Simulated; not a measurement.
Stress against strain in HgTe

```
CELL_PARAMETERS angstrom
0.00000 2.92150 2.92150
2.92150 0.00000 2.92150
2.92150 2.92150 0.00000
ATOMIC_POSITIONS crystal
Hg 0.00000 0.00000 0.00000
Te 0.50000 0.50000 0.50000
```

Atom numbers follow the list: Hg1, Te2.

The conventional cell has a = 5.843 Å, b = 5.843 Å, c = 5.843 Å, α = 90.00°, β = 90.00°, γ = 90.00°. Around Hg (atom 1) lie 6 Te at 2.92 Å. Te (atom 2) has 6 Hg at 2.92 Å as nearest neighbours.

The cell comes from COD entry 1538296, which wasn't checked; take it as a given geometry.

Spin–orbit coupling is left out, though it moves levels of the heavy atoms by tenths of an eV or more.

The calculation used an electronic-structure code, DFT, PBEsol, all-electron LAPW, scalar-relativistic.

Settings: a Γ-centred 12×12×12 k mesh, Fermi–Dirac smearing of 0.08 eV, basis error target 1 meV/atom, no spin polarisation.

The strain is applied along the Cartesian axes of the cell as listed (γ is the engineering shear, twice εxy = εyz = εzx). Fractional coordinates are held (clamped ions).

σ is the change of stress from the unstrained cell, whose pressure is 6.07 GPa (positive in compression); in σ tension is positive, so slopes are stress–strain coefficients at that pressure. In a metal the k mesh adds noise.

Only quantities that a quadratic follows smoothly over the whole series are listed; rougher ones are left out.

```
      γ  σxy (GPa)
-0.0200      -0.29
-0.0100      -0.14
 0.0000       0.00
 0.0200       0.30
```

Fit the series and read off the stiffness at zero strain.

Least-squares fits y = p0 + p1 x + p2 x² to the rows give σxy (GPa): p1 = 14.7, p2 = 6.8. So C44 (clamped ions) = 15 GPa.

One run, at γ = 0.0100, is withheld. Predict its row.

The fits give 0.15; the run gave 0.15.

Run times: 5 timed runs behind this (inputs of 2 atoms) took 31 to 79 s of wall time each (median 77 s), on one thread of Arm Neoverse V1 or Intel Xeon 6975P-C (Granite Rapids). Launch command: `dft run input.yaml --threads 1 --pin off --max-ram 3072MiB --backend cpu --events-out ev --progress --plain --runs-dir out`. The hosts were shared, and the program was a development build.
